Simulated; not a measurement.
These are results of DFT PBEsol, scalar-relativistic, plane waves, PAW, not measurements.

Structure of Ni$_{3}$Se$_{2}$:

```
Ni Se
1.0
     2.96821    1.71370    2.37452
    -2.96821    1.71370    2.37452
     0.00000   -3.42740    2.37452
Ni Se
3 2
Direct
  0.50000 0.25276 0.74724
  0.74724 0.50000 0.25276
  0.25276 0.74724 0.50000
  0.23994 0.23994 0.23994
  0.76006 0.76006 0.76006
```

Plane waves to 420 eV, a k mesh through Γ of 12×12×12 on the computed 5-atom cell and Gaussian smearing (0.10 eV); no spin polarisation.

Levels along Γ–L–T–P0 | P2–Γ–F, in eV from the Fermi level, sorted by energy at each point. Points in fractions of the primitive reciprocal vectors: Γ (0.000 0.000 0.000), L (0.500 0.000 0.000), T (0.500 -0.500 0.500), P0 (0.487 -0.513 0.487), P2 (0.487 0.487 0.487), F (0.500 -0.500 0.000).
```csv
point,"k (1/Å, with 2π)",band 41,band 42,band 43,band 44,band 45,band 46,band 47
Γ,0.000,-0.97,-0.59,1.14,1.14,1.80,1.84,2.21
-,0.108,-0.96,-0.56,1.00,1.18,1.62,1.99,2.14
-,0.215,-0.97,-0.52,0.65,1.20,1.52,2.18,2.34
-,0.323,-1.02,-0.55,0.31,1.14,1.34,2.32,2.98
-,0.431,-1.06,-0.67,0.08,1.01,1.13,2.56,3.71
-,0.538,-0.99,-0.81,-0.03,0.83,0.96,2.88,4.23
-,0.646,-0.93,-0.90,-0.08,0.69,0.84,3.25,4.09
L,0.754,-0.94,-0.90,-0.10,0.63,0.79,3.58,3.77
-,0.905,-1.04,-0.93,-0.15,0.68,0.78,3.89,4.00
-,1.056,-1.02,-0.89,-0.43,0.70,0.91,4.46,4.55
-,1.207,-1.09,-0.78,-0.76,0.45,0.92,4.29,4.44
-,1.358,-1.15,-1.05,-0.68,0.03,0.52,4.83,4.83
-,1.510,-1.14,-1.10,-0.67,-0.38,0.06,5.71,5.85
-,1.661,-1.14,-0.92,-0.73,-0.57,-0.29,6.72,6.91
T,1.812,-1.18,-0.78,-0.78,-0.59,-0.47,7.27,7.27
-,1.817,-1.18,-0.79,-0.77,-0.59,-0.47,7.27,7.27
-,1.822,-1.17,-0.79,-0.77,-0.59,-0.47,7.26,7.28
-,1.827,-1.17,-0.80,-0.76,-0.59,-0.47,7.26,7.28
-,1.832,-1.17,-0.80,-0.75,-0.59,-0.47,7.26,7.27
-,1.837,-1.17,-0.81,-0.75,-0.59,-0.47,7.25,7.27
-,1.842,-1.17,-0.81,-0.74,-0.59,-0.47,7.25,7.26
P0,1.847,-1.17,-0.82,-0.73,-0.59,-0.47,7.24,7.25
P2,1.847,-1.17,-0.82,-0.73,-0.59,-0.47,7.24,7.25
-,2.031,-1.15,-0.94,-0.49,-0.43,-0.35,6.14,6.97
-,2.215,-1.23,-0.87,-0.45,-0.05,0.27,4.96,6.54
-,2.399,-1.22,-0.62,-0.43,0.35,0.76,4.89,5.38
-,2.583,-1.11,-0.43,0.00,0.70,0.79,4.08,4.30
-,2.767,-1.03,-0.49,0.85,0.89,0.94,2.59,3.36
-,2.951,-0.92,-0.56,1.05,1.25,1.41,1.77,2.54
Γ,3.135,-0.97,-0.59,1.14,1.14,1.80,1.84,2.21
-,3.286,-0.97,-0.51,0.89,1.06,1.71,1.89,2.42
-,3.438,-0.98,-0.44,0.37,0.93,1.49,2.52,2.85
-,3.589,-0.97,-0.56,-0.15,0.90,1.27,3.12,3.47
-,3.740,-0.90,-0.81,-0.59,0.87,1.16,3.22,4.06
-,3.891,-0.98,-0.84,-0.70,0.75,1.15,3.11,3.92
-,4.042,-1.14,-0.59,-0.56,0.63,1.11,3.00,3.31
F,4.194,-1.19,-0.54,-0.37,0.57,1.07,2.96,3.03
```

A ferromagnetic start lost its moments in a first run, so spin was left out; other magnetic orders weren't tried.

Cost: 1 run of about 6.1 core-minutes, on Arm Neoverse V2 (shared hosts).